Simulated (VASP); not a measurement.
# BaF2 (Frankdicksonite) (Fm-3m) in VASP: single point with PBEsol

Aim: the single point of BaF2 (Frankdicksonite) with PBEsol.

All numbers are computed with VASP 6.6.1; they aren't measurements. Logs are shortened: lines on timing, memory, paths and dates and some standing lists are left out, and cuts for length are marked.

### 1 Starting point

Symmetry: Fm-3m, No. 225, cubic system. Conventional cell: a = 6.200 Å, b = 6.200 Å, c = 6.200 Å, α = 90.00°, β = 90.00°, γ = 90.00°. Ba (site symmetry m-3m) has 8 F at 2.68 Å as nearest neighbours. Around F (site symmetry -43m) lie 4 Ba at 2.68 Å.

### 2 Single point, PBEsol

The input, INCAR:

```
ALGO = Normal
EDIFF = 1E-7
ENCUT = 520
GGA = PS
ISIF = 2
ISMEAR = 0
LASPH = T
LCHARG = T
LELF = T
LREAL = F
LVHAR = T
LWAVE = F
NBANDS = 19
NELM = 100
PREC = Accurate
SIGMA = 0.01
```

The input, KPOINTS:

```
k-points
0
Gamma
  6 6 6
```

The input, POSCAR:

```
BaF2
1.0
    0.0000000000      3.1000500000      3.1000500000
    3.1000500000      0.0000000000      3.1000500000
    3.1000500000      3.1000500000      0.0000000000
Ba F
1 2
Direct
    0.0000000000      0.0000000000      0.0000000000
    0.2500000000      0.2500000000      0.2500000000
    0.7500000000      0.7500000000      0.7500000000
```

Potentials or basis: VASP PAW PBE potentials, release 64 (Ba_sv, F).

Launch:

```
cat potpaw_PBE.64/Ba_sv/POTCAR potpaw_PBE.64/F/POTCAR > POTCAR
mpirun -np 1 vasp_std > vasp.out
```

OUTCAR:

```text
EDIFF = 1E-7
   ENCUT = 520
   GGA = PS
   ISIF = 2
   ISMEAR = 0
   LASPH = T
   LREAL = F
   NELM = 100
   PREC = Accurate

 ion  position               nearest neighbor table
   1  0.000  0.000  0.000-   3 2.68   3 2.68   2 2.68   3 2.68   2 2.68   2 2.68   3 2.68   2 2.68

   2  0.250  0.250  0.250-   1 2.68   1 2.68   1 2.68   1 2.68
   3  0.750  0.750  0.750-   1 2.68   1 2.68   1 2.68   1 2.68

  LATTYP: Found a face centered cubic cell.
 ALAT       =     6.2001000000

  Lattice vectors:

 A1 = (   0.0000000000,   3.1000500000,   3.1000500000)
 A2 = (   3.1000500000,   0.0000000000,   3.1000500000)
 A3 = (   3.1000500000,   3.1000500000,   0.0000000000)

Analysis of symmetry for initial positions (statically):
=====================================================================
 Subroutine PRICEL returns:
 Original cell was already a primitive cell.

 Routine SETGRP: Setting up the symmetry group for a
 face centered cubic supercell.

 Subroutine GETGRP returns: Found 48 space group operations
[... 9 lines left out ...]

 Routine SETGRP: Setting up the symmetry group for a
 face centered cubic supercell.

 Subroutine GETGRP returns: Found 48 space group operations
[... 11 lines left out ...]
                                     Primitive cell

  volume of cell :      59.5849

  direct lattice vectors                    reciprocal lattice vectors
     0.000000000  3.100050000  3.100050000    -0.161287721  0.161287721  0.161287721
     3.100050000  0.000000000  3.100050000     0.161287721 -0.161287721  0.161287721
     3.100050000  3.100050000  0.000000000     0.161287721  0.161287721 -0.161287721

  length of vectors
     4.384132754  4.384132754  4.384132754     0.279358528  0.279358528  0.279358528

  position of ions in fractional coordinates (direct lattice)
     0.000000000  0.000000000  0.000000000
     0.250000000  0.250000000  0.250000000
     0.750000000  0.750000000  0.750000000

  ion indices of the primitive-cell ions
   primitive index   ion index
                 1           1
                 2           2
                 3           3

----------------------------------------------------------------------------------------

 KPOINTS: k-points

Automatic generation of k-mesh.
 Grid dimensions read from file:
 generate k-points for:    6    6    6

 Generating k-lattice:

  Cartesian coordinates                     Fractional coordinates (reciprocal lattice)
    -0.026881287  0.026881287  0.026881287     0.166666667  0.000000000  0.000000000
     0.026881287 -0.026881287  0.026881287     0.000000000  0.166666667  0.000000000
     0.026881287  0.026881287 -0.026881287     0.000000000  0.000000000  0.166666667

  Length of vectors
     0.046559755  0.046559755  0.046559755

  Shift w.r.t. Gamma in fractional coordinates (k-lattice)
     0.000000000  0.000000000  0.000000000

 Subroutine IBZKPT returns following result:
 ===========================================

 Found     16 irreducible k-points:

 Following reciprocal coordinates:
            Coordinates               Weight
  0.000000  0.000000  0.000000      1.000000
  0.166667  0.000000  0.000000      8.000000
  0.333333  0.000000  0.000000      8.000000
  0.500000  0.000000  0.000000      4.000000
  0.166667  0.166667  0.000000      6.000000
  0.333333  0.166667  0.000000     24.000000
[... 8 lines left out ...]
 -0.333333  0.333333  0.166667     24.000000
 -0.333333  0.500000  0.166667     12.000000
   k-points           NKPTS =     16   k-points in BZ     NKDIM =     16   number of bands    NBANDS=     19
   number of dos      NEDOS =    301   number of ions     NIONS =      3
   total plane-waves  NPLWV =  46656
   dimension x,y,z NGX =    36 NGY =   36 NGZ =   36
   dimension x,y,z NGXF=    72 NGYF=   72 NGZF=   72
   ions per type =               1   2
   NGX,Y,Z   is equivalent  to a cutoff of  13.65, 13.65, 13.65 a.u.
   NGXF,Y,Z  is equivalent  to a cutoff of  27.30, 27.30, 27.30 a.u.
 SYSTEM =  unknown system
   PREC   = accura    normal or accurate (medium, high low for compatibility)
   ISTART =      0    job   : 0-new  1-cont  2-samecut
   ICHARG =      2    charge: 1-file 2-atom 10-const
   ISPIN  =      1    spin polarized calculation?
   LNONCOLLINEAR =      F non collinear calculations
   LSORBIT =      F    spin-orbit coupling
   LASPH  =      T    aspherical Exc in radial PAW
   ENCUT  =  520.0 eV  38.22 Ry    6.18 a.u.   8.15  8.15  8.15*2*pi/ulx,y,z
   NELM   =    100;   NELMIN=  2; NELMDL= -5     # of ELM steps
   EDIFF  = 0.1E-06   stopping-criterion for ELM
   LREAL  =      F    real-space projection
   EDIFFG = 0.1E-05   stopping-criterion for IOM
   NSW    =      0    number of steps for IOM
   IBRION =     -1    ionic relax: 0-MD 1-quasi-New 2-CG
   NFREE  =      0    steps in history (QN), initial steepest desc. (CG)
   ISIF   =      2    stress and relaxation
   ISYM   =      2    0-nonsym 1-usesym 2-fastsym
   POTIM  = 0.5000    time-step for ionic-motion
   TEBEG  =    0.0;   TEEND  =   0.0 temperature during run
   PSTRESS=    0.0 pullay stress
   NELECT =      24.0000    total number of electrons
   NUPDOWN=      -1.0000    fix difference up-down
   EMIN   =  10.00;   EMAX   =-10.00  energy-range for DOS
   EFERMI =   0.00;   METHOD = LEGACY
   ISMEAR =     0;   SIGMA  =   0.01  broadening in eV -4-tet -1-fermi 0-gaus
   EFERMI_NEDOS =   21; number of points for ismear=-14 and -15
   IALGO  =     38    algorithm
   IMIX   =      4    mixing-type and parameters
     AMIX     =   0.40;   BMIX     =  1.00
     AMIX_MAG =   1.60;   BMIX_MAG =  1.00
  volume/ion in A,a.u.               =      19.86       134.03
  Fermi-wavevector in a.u.,A,eV,Ry     =   1.209019  2.284715 19.888011  1.461728
  Thomas-Fermi vector in A             =   2.344609
   LORBIT       =      0    0 simple, 1 ext, 2 COOP (PROOUT), +10 PAW based schemes
   GGA     = PS    functional components
   LHFCALC =     F    Hartree Fock is set to
   AEXX    =    0.0000 exact exchange contribution
   IVDW    =     0    specifies the selected vdW correction
   LEPSILON=     F    determine dielectric tensor
   LRPA    =     F    only Hartree local field effects (RPA)
 non-spin polarized calculation
 Gauss-broadening in eV      SIGMA  =   0.01
  energy-cutoff  :      520.00
  volume of cell :       59.58
 maximum number of plane-waves:      1639
 NGX is ok and might be reduce to    36
   NGX = 17   NGY = 17   NGZ = 17

 number of electron      24.0000002 magnetization

 Free energy of the ion-electron system (eV)
  ---------------------------------------------------
  ext. energy  EPLUGINS =         0.00000000
  ---------------------------------------------------
  free energy    TOTEN  =       -17.64144118 eV

  energy without entropy =      -17.64144118  energy(sigma->0) =      -17.64144118

 E-fermi :  -2.0625     XC(G=0):  -8.9124

 val. band max:       -2.2023613714   @ k =  -0.1667   0.1667   0.0000
 cond. band min:       4.4378501963   @ k =   0.0000   0.0000   0.0000
 fundamental gap:      6.6402115677
 Fermi energy:        -2.0624618398

 k-point     1 :       0.0000    0.0000    0.0000
  band No.  band energies     occupation
      1     -25.2680      2.00000
      2     -20.9966      2.00000
      3     -20.9546      2.00000
      4     -10.0971      2.00000
      5     -10.0971      2.00000
      6     -10.0971      2.00000
[... 11 lines left out ...]
     18       9.1356      0.00000
     19      13.1476      0.00000

 k-point     2 :       0.1667    0.0000    0.0000
  band No.  band energies     occupation
      1     -25.2176      2.00000
      2     -21.0310      2.00000
      3     -21.0097      2.00000
      4     -10.1456      2.00000
      5     -10.1397      2.00000
      6     -10.1397      2.00000
[... 11 lines left out ...]
     18       9.1617      0.00000
     19      12.0952      0.00000

 k-point     3 :       0.3333    0.0000    0.0000
  band No.  band energies     occupation
      1     -25.1112      2.00000
      2     -21.1711      2.00000
      3     -21.0574      2.00000
      4     -10.2274      2.00000
      5     -10.2213      2.00000
      6     -10.2213      2.00000
[... 11 lines left out ...]
     18       9.2551      0.00000
     19      11.1800      0.00000

 k-point     4 :       0.5000    0.0000    0.0000
  band No.  band energies     occupation
      1     -25.0548      2.00000
      2     -21.2473      2.00000
      3     -21.0785      2.00000
      4     -10.2619      2.00000
      5     -10.2605      2.00000
      6     -10.2605      2.00000
[... 11 lines left out ...]
     18       9.3315      0.00000
     19      11.5880      0.00000

 k-point     5 :       0.1667    0.1667    0.0000
  band No.  band energies     occupation
      1     -25.2006      2.00000
      2     -21.0425      2.00000
      3     -21.0282      2.00000
      4     -10.2044      2.00000
      5     -10.2044      2.00000
      6     -10.0595      2.00000
[... 11 lines left out ...]
     18       9.2412      0.00000
     19      13.1783      0.00000
[... 158 lines left out ...]
      2     -21.3245      2.00000
      3     -21.1235      2.00000
      4     -10.4996      2.00000
      5     -10.4996      2.00000
      6      -9.9300      2.00000
[... 11 lines left out ...]
     18      10.5878      0.00000
     19      12.5443      0.00000

 k-point    14 :       0.5000    0.3333    0.1667
  band No.  band energies     occupation
      1     -25.0375      2.00000
      2     -21.2151      2.00000
      3     -21.1394      2.00000
      4     -10.4034      2.00000
      5     -10.3160      2.00000
      6     -10.1106      2.00000
[... 11 lines left out ...]
     18      10.1588      0.00000
     19      12.1465      0.00000

 k-point    15 :      -0.3333    0.3333    0.1667
  band No.  band energies     occupation
      1     -24.9989      2.00000
      2     -21.2313      2.00000
      3     -21.1887      2.00000
      4     -10.4553      2.00000
      5     -10.2258      2.00000
      6     -10.2258      2.00000
[... 11 lines left out ...]
     18      11.1298      0.00000
     19      11.6938      0.00000

 k-point    16 :      -0.3333    0.5000    0.1667
  band No.  band energies     occupation
      1     -24.9797      2.00000
      2     -21.2759      2.00000
      3     -21.1757      2.00000
      4     -10.5125      2.00000
      5     -10.3564      2.00000
      6     -10.0716      2.00000
[... 11 lines left out ...]
     18      12.1482      0.00000
     19      12.3431      0.00000

------------------------ aborting loop because EDIFF is reached ----------------------------------------

  FORCE on cell =-STRESS in cart. coord.  units (eV):
  Direction    XX          YY          ZZ          XY          YZ          ZX
  --------------------------------------------------------------------------------------
  -------------------------------------------------------------------------------------
  Total       -0.2381284     -0.2381284     -0.2381284      0.0000000      0.0000000     -0.0000000
  in kB       -6.4030315     -6.4030315     -6.4030315      0.0000000      0.0000000     -0.0000000
  external PRESSURE =      -6.4030315 kB  Pullay stress =       0.0000000 kB

 VOLUME and BASIS-vectors are now :
 -----------------------------------------------------------------------------
  energy-cutoff  :      520.00
  volume of cell :       59.58
      direct lattice vectors                 reciprocal lattice vectors
     0.000000000  3.100050000  3.100050000    -0.161287721  0.161287721  0.161287721
     3.100050000  0.000000000  3.100050000     0.161287721 -0.161287721  0.161287721
     3.100050000  3.100050000  0.000000000     0.161287721  0.161287721 -0.161287721

 POSITION                                       TOTAL-FORCE (eV/Angst)
 -----------------------------------------------------------------------------------
      0.00000      0.00000      0.00000         0.000000      0.000000      0.000000
      1.55002      1.55002      1.55002         0.000000     -0.000000     -0.000000
      4.65008      4.65008      4.65008        -0.000000     -0.000000      0.000000
 -----------------------------------------------------------------------------------
    total drift:                                0.000000      0.000000      0.000000

  FREE ENERGIE OF THE ION-ELECTRON SYSTEM (eV)
  ---------------------------------------------------
  free  energy   TOTEN  =       -17.6414411764 eV

  energy  without entropy=      -17.6414411764  energy(sigma->0) =      -17.64144118
```

It took 23 s on 1 thread of Intel Xeon Platinum 8259CL at 2.50GHz (Skylake/Cascade Lake), shared host; peak memory 0.2 GiB.

Results:

```yaml
Free_energy: -17.6414 eV
Pressure: -0.6 GPa
Band_gap_on_the_k_mesh: 6.64 eV, indirect (least direct gap 6.71 eV)
```

Caveat: the PAW data sets were made with another functional, which shifts forces and pressure a little; spin-orbit coupling is left out, which moves the levels of the heavy elements. A hybrid or GW would open this gap; PBEsol tends to underestimate it.
